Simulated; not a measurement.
# SiO2 (Ama2): a series of runs

One crystal, SiO2, is run at these levels: PBEsol, BLYP+D3(BJ); tasks: relaxation of cell and atoms.

Everything below comes from runs of the program. Logs are shortened: lines on timing, memory, paths and dates and some standing lists are left out, and cuts for length are marked.

**1. The structure**

The structure is orthorhombic, space group Ama2 (No. 40). The conventional cell has a = 8.277 Å, b = 8.809 Å, c = 4.962 Å, α = 90.00°, β = 90.00°, γ = 90.00°. Si (site symmetry 1) has 4 O at 1.61 Å as nearest neighbours. O (site symmetry 1) is surrounded by 2 Si at 1.61 Å. O (site symmetry 2) has 2 Si at 1.61 Å as nearest neighbours. O (site symmetry m) has 2 Si at 1.61 Å as nearest neighbours.

The cell comes from a database or a generator and needn't be the stable form of this composition.

**2. Relaxation of cell and atoms, PBEsol**

input.yaml

```yaml
crystal:
  lattice:
    - [8.27706003, 0.0, 0.0]
    - [0.0, 4.40433797, 2.4810154021]
    - [0.0, -4.40433797, 2.4810154021]
  atoms:
    - { symbol: Si, position: [0.06267094, 0.65976343, 0.33132652] }
    - { symbol: Si, position: [0.56267094, 0.33132652, 0.65976343] }
    - { symbol: Si, position: [0.43732906, 0.65976343, 0.33132652] }
    - { symbol: Si, position: [0.93732906, 0.33132652, 0.65976343] }
    - { symbol: O, position: [0.95668027, 0.96807212, 0.53467447] }
    - { symbol: O, position: [0.5, 0.39658322, 0.39658322] }
    - { symbol: O, position: [0.04331973, 0.53467447, 0.96807212] }
    - { symbol: O, position: [0.75, 0.42638748, 0.73876801] }
    - { symbol: O, position: [0.45668027, 0.53467447, 0.96807212] }
    - { symbol: O, position: [0.25, 0.73876801, 0.42638748] }
    - { symbol: O, position: [0.54331973, 0.96807212, 0.53467447] }
    - { symbol: O, position: [0.0, 0.39658322, 0.39658322] }
hamiltonian:
  xc: pbesol
  pseudopotentials: { kind: paw }
kpoints:
  mp_grid: { grid: [4, 6, 6] }
scf:
  occupations: { method: fermi_dirac, width: 0.05 }
output:
  forces: true
  stress: true
  eigenvalues: true
relax:
  f_tol: 0.01
  max_steps: 40
  cell: { stress_tol: 0.05 }
```

Potentials or basis: built-in PAW.

Command:

```console
> dft run input.yaml --threads 4 --pin off --max-ram 11264MiB --backend cpu --events-out ev --progress --plain --runs-dir out
```

The log of the run:

```text
Warning: RAYON_NUM_THREADS=4 ignored (pool sized by the plan → 4); use --threads N
Engine: dft, aarch64-unknown-linux-gnu
Pseudopotentials: kind: paw
Pseudopotential: Si, paw, valence charge 4, recommended cutoff 420 eV (normal), Si.paw
Pseudopotential: O, paw, valence charge 6, recommended cutoff 420 eV (normal), O.paw
Functional definition: PBEsol
  exchange = pbesol_x
  correlation = pbesol_c
Crystal: 12 atoms, lattice volume = 180.891 Å³
Basis set: ecut = 420 eV, 3541 PW (Γ), exchange–correlation on 120×72×72 points (8 copies of the dense FFT grid, shifted against one another)
Bands: 44, of which v1, the nominal top of the filled ones, is band 32 counted from 1 (31 counted from 0)
Symmetry: 4 space group operations
Space group: Ama2 (ITA 40), of the structure as read, at distance tolerance 5.7e-5 Å
k-points: 39 of 144 (time reversal used)
Non-local potential: Si, projectors of the file, l = 0: 2, l = 1: 2, l = 2: 2
Non-local potential: O, projectors of the file, l = 0: 2, l = 1: 2, l = 2: 1
PAW form: soft (Blöchl's): semilocal exchange-correlation on the pseudo side does not see the compensation charge
PAW frozen core: Si, regenerated for the run's functional, and the local potential with it (the file was generated under x = pbe(κ = 0.804, μ = 0.2195149727645171), c = pbe(β = 0.06672455060314922))
PAW frozen core: O, regenerated for the run's functional, and the local potential with it (the file was generated under x = pbe(κ = 0.804, μ = 0.2195149727645171), c = pbe(β = 0.06672455060314922))
PAW one-centre angular grid: Si, 110 points (default); XC on 64 Gauss nodes
PAW one-centre angular grid: O, 110 points (default); XC on 64 Gauss nodes
Initial density: superposition of atomic densities (neutral atoms: chi_scale 0, normalization atom), corrected by the library's trained network
Initial wavefunctions: pseudopotential atomic-orbital guess
Functional: x = pbesol(κ = 0.804, μ = 0.12345679012345678), c = pbesol(β = 0.046)
SCF iter   1: F=—  HF=-6986.496539 eV  |F-HF|=—  |Δ(HF+E_count)|=         —  Δρ=1.03e-2  dr2=1.44e-1  ethr=1.77e-3  ⟨swp⟩=7.2  Hψ=9245  notcnv=0  defer=50
preconditioner: auto → Resta (q_TF=auto, 2.294 Å⁻¹)  ε∞=2.8  [insulator: Δε(μ)=5.652 eV  Ē_g=16.510 eV  σ=0.050 eV  W_gap=1.00  n_scr=36 (ndim 8)  ℏωp=22.1 eV  f_vac=0.257  D(μ)=0.00/eV (n_scr^D=0)  ε∞_Penn≈2.8]
SCF iter   2: F=—  HF=-6986.457649 eV  |F-HF|=—  |Δ(HF+E_count)|=   3.89e-2  Δρ=1.46e-3  dr2=1.22e-3  ethr=2.24e-4  ⟨swp⟩=2.5  Hψ=3297  notcnv=0  defer=188
SCF iter   3: F=—  HF=-6986.458252 eV  |F-HF|=—  |Δ(HF+E_count)|=   6.03e-4  Δρ=5.83e-4  dr2=2.76e-4  ethr=1.90e-6  ⟨swp⟩=2.0  Hψ=2469  notcnv=0  defer=188
[... 101 lines left out ...]
  atom   2  Si     0.00145740     0.00013687     0.00097634
  atom   3  Si    -0.00145740    -0.00013687     0.00097634
  atom   4  Si    -0.00145740     0.00013687     0.00097634
  atom   5  O      0.00049080    -0.00031510    -0.00033180
  atom   6  O     -0.00000000     0.00000000     0.00006655
  atom   7  O     -0.00049080     0.00031510    -0.00033180
  atom   8  O      0.00000000    -0.00004460    -0.00135621
  atom   9  O      0.00049080     0.00031510    -0.00033180
  atom  10  O      0.00000000     0.00004460    -0.00135621
  atom  11  O     -0.00049080    -0.00031510    -0.00033180
  atom  12  O     -0.00000000     0.00000000     0.00006655
  max |Σ_I F_I| component: 1.18e-6 eV/Å
--- Stress (GPa, compression-positive) ---
        0.017566      -0.000000      -0.000000
       -0.000000       0.019333      -0.000000
       -0.000000      -0.000000       0.031860
  P = ⅓ Tr σ = 0.0229 GPa (0.229 kbar)
--- Band table (eV; the first three rows and the last of 39) ---
  k-point 0: bands = ["-18.5471", "-18.1135", "-17.1274", "-16.4930", "-16.4874", "-16.4575", "-16.4322", "-16.4297", "-8.7379", "-7.6872", "-5.5322", "-5.0431", "-4.9328", "-4.8323", "-4.6734", "-4.5208", "-2.3136", "-2.1085", "-1.6938", "-1.5850", "-1.3290", "-1.1194", "-1.0910", "-1.0465", "-1.0398", "-0.9905", "-0.1933", "-0.0895", "-0.0558", "0.2976", "0.5258", "0.6300", "6.3293", "8.5420", "9.3244", "9.5422", "9.6761", "10.5389", "10.7551", "10.8939", "11.1352", "11.3286", "12.0851", "12.2216"]
  k-point 1: bands = ["-18.4737", "-18.0342", "-17.2201", "-16.5775", "-16.4984", "-16.4919", "-16.4433", "-16.4388", "-8.5451", "-7.5044", "-5.7892", "-5.1184", "-4.8937", "-4.7958", "-4.5639", "-4.4215", "-2.3469", "-2.1374", "-1.7073", "-1.6382", "-1.3640", "-1.3149", "-1.1597", "-1.0397", "-0.9797", "-0.8402", "-0.3904", "-0.1005", "-0.0532", "0.2920", "0.4394", "0.5925", "6.7039", "8.8432", "9.4282", "9.6161", "9.8145", "10.5002", "10.5192", "10.6652", "11.3809", "11.5089", "12.0580", "12.0619"]
  k-point 2: bands = ["-18.2781", "-17.8217", "-17.4606", "-16.8786", "-16.5043", "-16.4978", "-16.4573", "-16.4545", "-8.0674", "-7.0598", "-6.3168", "-5.3811", "-4.7924", "-4.6805", "-4.3731", "-4.2798", "-2.4152", "-2.1794", "-1.8445", "-1.7893", "-1.6889", "-1.2891", "-1.2504", "-0.9758", "-0.8286", "-0.7158", "-0.5461", "-0.2118", "-0.0743", "0.2189", "0.2297", "0.5181", "7.6220", "9.4922", "9.6090", "9.7741", "10.0037", "10.2555", "10.5197", "10.6264", "11.1128", "11.3086", "11.8326", "11.9284"]
  k-point 38: bands = ["-17.9691", "-17.9691", "-17.2775", "-17.2775", "-16.4947", "-16.4947", "-16.4894", "-16.4894", "-7.4027", "-7.4027", "-5.7893", "-5.7893", "-4.5683", "-4.5683", "-4.4605", "-4.4605", "-2.1899", "-2.1899", "-1.7189", "-1.7189", "-1.6848", "-1.6848", "-1.2933", "-1.2933", "-1.0624", "-1.0624", "-0.4154", "-0.4154", "0.0815", "0.0815", "0.3390", "0.3390", "8.8878", "8.8878", "9.4059", "9.4059", "10.2172", "10.2172", "10.9196", "10.9196", "11.2515", "11.2515", "12.0031", "12.0031"]
--- Relaxed structure (5 steps of the walk, 5 accepted, 2 SCFs on fresh bases) ---
  F+E_penalty+E_count = -6986.47741488 eV   max|allowed force component| = 1.457e-3 eV/Å   (the final SCF, on the basis selected at the relaxed cell)
  cell:  # Å, volume = 184.0951 Å³
    - [8.328508715548836, -6.342011753375678e-34, 1.0570019588959462e-34]
    - [-3.0578399745529044e-34, 4.415938687991676, 2.5027751809765673]
    - [3.6915041332193274e-34, -4.415938687991676, 2.5027751809765673]
  atoms:
    - { symbol: Si, position: [0.06264584765087189, 0.660121758642426, 0.3308341761167313] }
    - { symbol: Si, position: [0.5626458476508718, 0.3308341761167313, 0.660121758642426] }
    - { symbol: Si, position: [0.437354152349128, 0.660121758642426, 0.3308341761167313] }
    - { symbol: Si, position: [0.9373541523491282, 0.3308341761167313, 0.660121758642426] }
    - { symbol: O, position: [0.9580956210268702, 0.968557503070386, 0.5358901438112541] }
    - { symbol: O, position: [0.5, 0.3977332352615959, 0.3977332352615959] }
    - { symbol: O, position: [0.04190437897312972, 0.5358901438112541, 0.968557503070386] }
    - { symbol: O, position: [0.7499999999999999, 0.42225961662471656, 0.7374617595704978] }
    - { symbol: O, position: [0.4580956210268702, 0.5358901438112541, 0.968557503070386] }
    - { symbol: O, position: [0.25, 0.7374617595704978, 0.42225961662471656] }
    - { symbol: O, position: [0.5419043789731297, 0.968557503070386, 0.5358901438112541] }
    - { symbol: O, position: [2.1831466900804557e-21, 0.3977332352615959, 0.3977332352615959] }
```

Run time: 59 s. Hardware: 4 threads of Arm Neoverse V1, shared host; peak memory 0.62 GiB.

Results:

* Free energy: -6986.4774 eV
* Relaxed volume: 15.34 Å³/atom
* Relaxed cell: a = 8.329 Å, b = 5.076 Å, c = 5.076 Å, α = 120.91°, β = 90.00°, γ = 90.00°
* Space group after relaxing (to 0.05 Å): Ama2 (No. 40)
* Energy gained by relaxing: 1.6 meV/atom
* Ionic steps: 7
* Pressure after relaxing: 0.0 GPa
* Band gap on the k mesh: 5.70 eV, direct

Step by step:
```csv
step,energy change (eV),largest force (eV/Å),volume (Å³)
1,0.0000,0.1475,180.89
2,-0.0083,0.0777,182.16
3,-0.0084,0.0234,183.56
4,-0.0085,0.0049,183.59
5,-0.0185,0.0048,183.59
6,-0.0170,0.0017,184.10
7,-0.0187,0.0018,184.10
```

Final structure:
```yaml
crystal:
  lattice:
    - [8.32851, 0.00000, 0.00000]
    - [0.00000, 4.41594, 2.50278]
    - [0.00000, -4.41594, 2.50278]
  atoms:
    - { symbol: Si, position: [0.06265, 0.66012, 0.33083] }
    - { symbol: Si, position: [0.56265, 0.33083, 0.66012] }
    - { symbol: Si, position: [0.43735, 0.66012, 0.33083] }
    - { symbol: Si, position: [0.93735, 0.33083, 0.66012] }
    - { symbol: O, position: [0.95810, 0.96856, 0.53589] }
    - { symbol: O, position: [0.50000, 0.39773, 0.39773] }
    - { symbol: O, position: [0.04190, 0.53589, 0.96856] }
    - { symbol: O, position: [0.75000, 0.42226, 0.73746] }
    - { symbol: O, position: [0.45810, 0.53589, 0.96856] }
    - { symbol: O, position: [0.25000, 0.73746, 0.42226] }
    - { symbol: O, position: [0.54190, 0.96856, 0.53589] }
    - { symbol: O, position: [0.00000, 0.39773, 0.39773] }
```

Caveat: the plane-wave basis is chosen anew once the cell has moved, so the energies of steps on either side of that aren't comparable; the pressure holds a Pulay correction of +0.5 GPa for the finite cutoff; the PAW data sets come from PBE, with cores solved anew for the run's functional, which leaves a small shift of forces and pressure. Expect the measured gap to be larger: semilocal functionals such as PBEsol lack the derivative discontinuity.

**3. Relaxation of cell and atoms, BLYP+D3(BJ)**

Changes to input.yaml since step 2:

```diff
@@ -19,4 +19,5 @@
 hamiltonian:
-  xc: pbesol
+  xc: blyp
   pseudopotentials: { kind: paw }
+  dispersion: d3bj
 kpoints:
```

Potentials or basis: built-in PAW.

Command:

```console
> dft run input.yaml --threads 4 --pin off --max-ram 11264MiB --backend cpu --events-out ev --progress --plain --runs-dir out
```

The log of the run:

```text
Warning: RAYON_NUM_THREADS=4 ignored (pool sized by the plan → 4); use --threads N
[... 4 set-up lines as earlier in the session ...]
Functional definition: BLYP
  parameter beta = 0.0042
  parameter a = 0.04918
  parameter b = 0.132
  parameter c = 0.2533
  parameter d = 0.349
  exchange = b88_x(beta = beta)
  correlation = lyp_c(a = a, b = b, c = c, d = d)
Crystal: 12 atoms, lattice volume = 180.891 Å³
Basis set: ecut = 420 eV, 3541 PW (Γ), exchange–correlation on 120×72×72 points (8 copies of the dense FFT grid, shifted against one another)
[... 156 lines left out ...]
  k-point 2: bands = ["-17.6009", "-17.1432", "-16.7875", "-16.2109", "-15.8753", "-15.8647", "-15.8147", "-15.8103", "-7.1413", "-6.2019", "-5.5019", "-4.6086", "-4.0289", "-3.8808", "-3.5742", "-3.4526", "-1.7777", "-1.5403", "-1.1454", "-1.1064", "-0.9736", "-0.5787", "-0.4912", "-0.2208", "-0.1639", "-0.0184", "0.1628", "0.4786", "0.5161", "0.8356", "0.8412", "1.0730", "8.3583", "10.2575", "10.3821", "10.6110", "10.7859", "11.1390", "11.3224", "11.4418", "11.9223", "12.1030", "12.7040", "12.7346"]
  k-point 38: bands = ["-17.2875", "-17.2875", "-16.6120", "-16.6120", "-15.8570", "-15.8570", "-15.8507", "-15.8507", "-6.5225", "-6.5225", "-4.9519", "-4.9519", "-3.7837", "-3.7837", "-3.6642", "-3.6642", "-1.4930", "-1.4930", "-1.0299", "-1.0299", "-1.0118", "-1.0118", "-0.5653", "-0.5653", "-0.3769", "-0.3769", "0.1789", "0.1789", "0.7569", "0.7569", "0.9737", "0.9737", "9.6398", "9.6398", "10.1904", "10.1904", "10.7556", "10.7556", "11.4080", "11.4080", "12.2167", "12.2167", "12.8878", "12.8878"]
--- Relaxed structure (6 steps of the walk, 6 accepted, 2 SCFs on fresh bases) ---
  F+E_penalty+E_count = -7130.13072807 eV   max|allowed force component| = 2.692e-3 eV/Å   (the final SCF, on the basis selected at the relaxed cell)
  cell:  # Å, volume = 176.6625 Å³
    - [8.238862910569093, -2.1140039177918922e-33, -1.691203134233514e-33]
    - [-1.6318220115618436e-33, 4.375800341206711, 2.4501329410408528]
    - [6.179593576955668e-34, -4.375800341206711, 2.4501329410408528]
  atoms:
    - { symbol: Si, position: [0.06283275256860078, 0.6589675423587468, 0.3318520377670271] }
    - { symbol: Si, position: [0.5628327525686009, 0.3318520377670271, 0.6589675423587468] }
    - { symbol: Si, position: [0.4371672474313993, 0.6589675423587468, 0.3318520377670271] }
    - { symbol: Si, position: [0.9371672474313992, 0.3318520377670271, 0.6589675423587468] }
    - { symbol: O, position: [0.9495550900809914, 0.963691903457691, 0.5430646491009818] }
    - { symbol: O, position: [0.5, 0.37771948705318303, 0.37771948705318303] }
    - { symbol: O, position: [0.050444909919008636, 0.5430646491009818, 0.963691903457691] }
    - { symbol: O, position: [0.7499999999999999, 0.4445609440972368, 0.7508428264275046] }
    - { symbol: O, position: [0.4495550900809914, 0.5430646491009818, 0.963691903457691] }
    - { symbol: O, position: [0.25, 0.7508428264275046, 0.4445609440972368] }
    - { symbol: O, position: [0.5504449099190086, 0.963691903457691, 0.5430646491009818] }
    - { symbol: O, position: [-4.366293380160912e-21, 0.37771948705318303, 0.37771948705318303] }
```

It took 69 s on 4 threads of Arm Neoverse V1, shared host; peak memory 0.62 GiB.

What came out:

```yaml
Free_energy: -7130.1307 eV
Relaxed_volume: 14.72 Å³/atom
Relaxed_cell: a = 8.239 Å, b = 5.015 Å, c = 5.015 Å, α = 121.51°, β = 90.00°, γ = 90.00°
Space_group_after_relaxing_to_0.05_Å: Ama2 (No. 40)
Energy_gained_by_relaxing: 5.2 meV/atom
Ionic_steps: 8
Pressure_after_relaxing: 0.0 GPa
Largest_force_after_relaxing: 0.003 eV/Å
Band_gap_on_the_k_mesh: 5.82 eV, direct
```

Forces on the atoms (eV/Å):
```
Si   0.001  0.003  0.000
Si   0.001 -0.003  0.000
Si  -0.001  0.003  0.000
Si  -0.001 -0.003  0.000
O    0.000 -0.001  0.000
O    0.000  0.000 -0.001
O    0.000  0.001  0.000
O    0.000  0.001  0.000
O    0.000  0.001  0.000
O    0.000 -0.001  0.000
O    0.000 -0.001  0.000
O    0.000  0.000 -0.001
```

The path:
```csv
step,energy change (eV),largest force (eV/Å),volume (Å³)
1,0.0000,0.2943,180.89
2,-0.0171,0.2039,182.06
3,-0.0274,0.0767,183.23
4,-0.0623,0.0334,179.52
5,-0.0740,0.0048,177.48
6,-0.0618,0.0048,177.48
7,-0.0655,0.0029,176.66
8,-0.0626,0.0030,176.66
```

Final structure:
```
CELL_PARAMETERS angstrom
8.23886 0.00000 0.00000
0.00000 4.37580 2.45013
0.00000 -4.37580 2.45013
ATOMIC_POSITIONS crystal
Si 0.06283 0.65897 0.33185
Si 0.56283 0.33185 0.65897
Si 0.43717 0.65897 0.33185
Si 0.93717 0.33185 0.65897
O 0.94956 0.96369 0.54306
O 0.50000 0.37772 0.37772
O 0.05044 0.54306 0.96369
O 0.75000 0.44456 0.75084
O 0.44956 0.54306 0.96369
O 0.25000 0.75084 0.44456
O 0.55044 0.96369 0.54306
O 0.00000 0.37772 0.37772
```

Levels at points of the mesh, in eV from the valence-band top:
| k point | band 30 | band 31 | band 32 | band 33 | band 34 | band 35 |
| --- | --- | --- | --- | --- | --- | --- |
| (0.00, 0.00, 0.00) | -0.37 | -0.14 | 0.00 | 5.82 | 8.12 | 8.88 |
| (0.00, 0.00, -0.50) | -0.51 | -0.37 | -0.16 | 8.04 | 8.68 | 9.48 |
| (0.00, -0.50, -0.50) | -0.57 | -0.27 | -0.07 | 8.08 | 8.61 | 9.32 |
| (-0.50, 0.00, 0.00) | -0.42 | -0.07 | -0.07 | 6.70 | 6.70 | 9.20 |
| (-0.50, 0.00, -0.50) | -0.39 | -0.32 | -0.32 | 8.39 | 8.64 | 8.94 |
| (-0.50, -0.50, -0.50) | -0.43 | -0.22 | -0.22 | 8.45 | 8.45 | 9.00 |

Caveat: the plane-wave basis is chosen anew once the cell has moved, so the energies of steps on either side of that aren't comparable; the pressure holds a Pulay correction of +0.6 GPa for the finite cutoff; the PAW data sets come from PBE, with cores solved anew for the run's functional, which leaves a small shift of forces and pressure.
